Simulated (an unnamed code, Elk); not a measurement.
**TlBr: Fourier components of the all-electron density**

```xyz
2
Lattice="3.9700 0.0000 0.0000 0.0000 3.9700 0.0000 0.0000 0.0000 3.9700" Properties=species:S:1:pos:R:3 pbc="T T T"
Tl    0.0000    0.0000    0.0000
Br    1.9850    1.9850    1.9850
```

Atom numbers follow the list: Tl1, Br2.

The cell is COD entry 9008793, as deposited and not checked against the literature; nothing was relaxed. It is an old determination, and later ones may differ.

No spin–orbit coupling, which matters for the heavy atoms here.

Method: DFT, PBE, all-electron APW+lo, Dirac cores, scalar-relativistic bands in Elk 11.2.3 with local patches.

Numerical set-up: a Γ-centred 6×6×6 k mesh, Fermi–Dirac smearing of 0.0136 eV, R·Kmax = 8 on the mean sphere radius, lmax = 10, no spin polarisation; the unnamed code's LAPW agrees with Elk's plain run of this crystal within 0.15 eV in the gap (where the two part, Elk's levels and gaps are left out).

|F| is in electrons for the cell listed above (2 atoms), for atoms at rest (no thermal factor, no anomalous dispersion); h k l refer to that cell's reciprocal vectors, one member of each set of equal d and |F|.

```
  h k l  count   d (Å)  sin θ/λ (1/Å)  F modulus (e)
  0 1 0      6  3.9700          0.126          43.32
 0 1 -1     12  2.8072          0.178          99.43
1 -1 -1      8  2.2921          0.218          40.41
  2 0 0      6  1.9850          0.252          90.15
  1 0 2     24  1.7754          0.282              ?
2 -1 -1     24  1.6207          0.308          83.84
 2 -2 0     12  1.4036          0.356          78.98
 2 1 -2     24  1.3233          0.378          34.02
  3 0 0      6  1.3233          0.378          34.03
  3 0 1     24  1.2554          0.398          75.01
 3 1 -1     24  1.1970          0.418          32.57
  2 2 2      8  1.1460          0.436              ?
  0 2 3     24  1.1011          0.454          31.36
2 -3 -1     48  1.0610          0.471          68.79
  0 0 4      6  0.9925          0.504          66.23
 0 4 -1     24  0.9629          0.519          29.45
  3 2 2     24  0.9629          0.519          29.45
  3 3 0     12  0.9357          0.534          63.94
 1 1 -4     24  0.9357          0.534          63.94
 3 1 -3     24  0.9108          0.549          28.68
  4 2 0     24  0.8877          0.563          61.86
4 -1 -2     48  0.8663          0.577          28.00
 2 3 -3     24  0.8464          0.591              ?
 2 -2 4     24  0.8104          0.617          58.23
  4 3 0     24  0.7940          0.630          26.85
  0 0 5      6  0.7940          0.630          26.85
 4 3 -1     48  0.7786          0.642          56.62
 1 -5 0     24  0.7786          0.642          56.62
 3 -3 3      8  0.7640          0.654          26.36
 1 -5 1     24  0.7640          0.654          26.35
```

**Question.** Fill in the row 1 0 2.

**Answer.** |F| = 37.88 e.

**Question.** Fill in the row 2 2 2.

**Answer.** |F| = 71.68 e.

**Question.** Fill in the row 2 3 -3.

**Answer.** |F| = 59.97 e.

**Question.** What is F(000)?

**Answer.** The number of electrons in the cell, 116.

Wall time with 2 atoms in the input: unnamed code, 15 s on one thread (processor not recorded). Time covers all that its run computed. Some hosts were shared, so times are rough. The unnamed code was a development build.
